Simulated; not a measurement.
The calculation used DFT PBE, scalar-relativistic, plane waves, PAW.

Structure of InHg:

```yaml
crystal:
  lattice:
    - [1.88362, 1.08751, 4.44655]
    - [-1.88362, 1.08751, 4.44655]
    - [0.00000, -2.17502, 4.44655]
  atoms:
    - { symbol: In, position: [0.50000, 0.50000, 0.50000] }
    - { symbol: Hg, position: [0.00000, 0.00000, 0.00000] }
```

Cutoff 420 eV; k points 15×15×15 on the computed 2-atom cell (Γ-centred); Gaussian smearing, width 0.10 eV; no spin polarisation.

Levels along Γ–T–H2 | H0–L–Γ–S0 | S2–F–Γ, in eV from the Fermi level, sorted by energy at each point. Points in fractions of the primitive reciprocal vectors: Γ (0.000 0.000 0.000), T (0.500 0.500 0.500), H2 (0.793 0.207 0.500), H0 (0.500 -0.207 0.207), L (0.500 0.000 0.000), S0 (0.353 -0.353 0.000), S2 (0.647 0.000 0.353), F (0.500 0.000 0.500).
```tsv
point	k (1/Å, with 2π)	band 14	band 15	band 16	band 17	band 18	band 19	band 20
Γ	0.000	-6.82	-6.82	-0.52	0.45	5.58	5.58	9.19
-	0.101	-6.82	-6.82	-1.31	1.32	5.61	5.61	9.14
-	0.202	-6.83	-6.83	-2.37	2.59	5.71	5.71	8.99
-	0.303	-6.84	-6.84	-3.37	3.95	5.87	5.87	8.72
-	0.404	-6.84	-6.84	-4.30	5.35	6.07	6.07	8.32
-	0.505	-6.85	-6.85	-5.15	6.29	6.29	6.73	7.96
-	0.606	-6.85	-6.85	-5.89	6.51	6.51	7.66	7.66
T	0.707	-6.85	-6.84	-6.37	6.61	6.61	7.53	7.53
-	0.846	-6.85	-6.53	-6.31	5.46	5.67	7.33	7.83
-	0.986	-6.84	-6.12	-6.11	3.91	4.12	7.24	7.99
-	1.126	-6.80	-5.73	-5.59	2.44	2.60	6.88	7.88
-	1.266	-6.74	-5.15	-4.96	1.10	1.22	6.12	7.16
-	1.406	-6.71	-4.41	-4.23	-0.08	0.02	5.23	6.18
-	1.546	-6.71	-3.64	-3.45	-1.03	-0.85	4.39	5.21
H2	1.685	-6.76	-3.25	-2.98	-1.39	-0.97	3.67	4.33
H0	1.685	-6.76	-3.25	-2.98	-1.39	-0.97	3.67	4.33
-	1.784	-6.82	-3.39	-3.18	-0.93	-0.44	3.23	3.78
-	1.882	-6.85	-3.64	-3.57	-0.15	0.38	2.87	3.29
-	1.981	-6.78	-3.96	-3.88	0.76	1.34	2.57	2.88
-	2.079	-6.71	-4.31	-4.07	1.75	2.27	2.44	2.57
-	2.178	-6.64	-4.58	-4.20	2.16	2.27	2.88	3.49
-	2.276	-6.59	-4.77	-4.27	2.06	2.14	3.96	4.59
L	2.374	-6.57	-4.83	-4.29	2.03	2.09	4.74	5.62
-	2.516	-6.59	-5.58	-3.41	1.48	2.85	4.73	4.81
-	2.658	-6.65	-6.31	-2.29	1.15	3.72	3.97	4.75
-	2.799	-6.73	-6.73	-1.33	1.21	3.00	4.86	4.98
-	2.941	-6.90	-6.81	-0.84	1.43	2.78	5.06	6.25
-	3.082	-6.90	-6.85	-0.66	1.04	3.77	5.29	7.60
-	3.224	-6.84	-6.83	-0.56	0.62	4.99	5.50	8.75
Γ	3.366	-6.82	-6.82	-0.52	0.45	5.58	5.58	9.19
-	3.534	-6.86	-6.83	-0.35	0.46	4.83	5.34	8.58
-	3.702	-6.86	-6.83	0.11	0.40	3.57	4.56	6.88
-	3.871	-6.90	-6.64	-0.02	0.70	2.81	3.58	5.25
-	4.039	-6.89	-6.25	-0.91	0.90	2.86	3.14	3.90
-	4.207	-6.84	-5.47	-1.90	0.22	2.59	2.83	3.75
-	4.376	-6.83	-4.36	-2.72	-0.69	1.61	1.84	4.78
S0	4.544	-6.84	-3.37	-3.04	-1.52	0.56	1.39	6.15
S2	4.544	-6.84	-3.37	-3.04	-1.52	0.56	1.39	6.15
-	4.614	-6.79	-3.52	-2.54	-1.81	0.18	1.32	6.80
-	4.684	-6.73	-3.65	-2.07	-2.06	-0.14	1.34	7.47
-	4.754	-6.68	-3.76	-2.29	-1.65	-0.42	1.46	8.15
-	4.824	-6.63	-3.84	-2.47	-1.33	-0.64	1.67	7.91
-	4.894	-6.60	-3.90	-2.60	-1.12	-0.81	1.96	7.21
-	4.964	-6.57	-3.93	-2.68	-1.00	-0.91	2.22	6.70
F	5.034	-6.57	-3.94	-2.71	-0.97	-0.94	2.33	6.52
-	5.187	-6.59	-4.80	-1.75	-1.25	-0.37	2.45	6.57
-	5.340	-6.65	-5.86	-1.66	0.01	0.47	2.80	6.71
-	5.493	-6.73	-6.60	-1.71	1.09	2.06	3.35	5.64
-	5.646	-6.84	-6.82	-1.59	1.79	3.81	4.02	4.91
-	5.799	-6.89	-6.83	-1.31	1.68	4.41	4.74	6.42
-	5.952	-6.85	-6.82	-0.87	0.95	5.16	5.34	8.42
Γ	6.106	-6.82	-6.82	-0.52	0.45	5.58	5.58	9.19
```

Spin-orbit coupling is left out, which matters for the bands of heavy elements.

Cost: 1 run of about 1.4 core-minutes, on Arm Neoverse V1 (shared hosts).